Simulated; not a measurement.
Crystal: TaRu.

```
CELL_PARAMETERS angstrom
3.18700 0.00000 0.00000
0.00000 3.18700 0.00000
0.00000 0.00000 3.18700
ATOMIC_POSITIONS crystal
Ta 0.50000 0.50000 0.50000
Ru 0.00000 0.00000 0.00000
```

Base run:

```yaml
Program: an electronic-structure code
Functional: LDA
Potentials_or_basis: all-electron LAPW, scalar-relativistic
Cutoff: 271 eV (chosen from the basis error)
Basis_error_allowed: 0.001 eV/atom
k_mesh: 8 × 8 × 8
Occupations: fermi-dirac, width 0.05 eV
Spin: no spin polarisation
```

Its results: pressure -15.7 GPa.

Task: The run is repeated on the same cell with these changes: functional from LDA to r2SCAN. What comes out?

Result: Pressure -7.3 GPa.

Timing: of two timed runs behind this (inputs of 2 atoms), the shorter took 25 s of wall time and the longer 29 s, on one thread of Arm Neoverse V1. The hosts were shared with other jobs. The program was a development build.
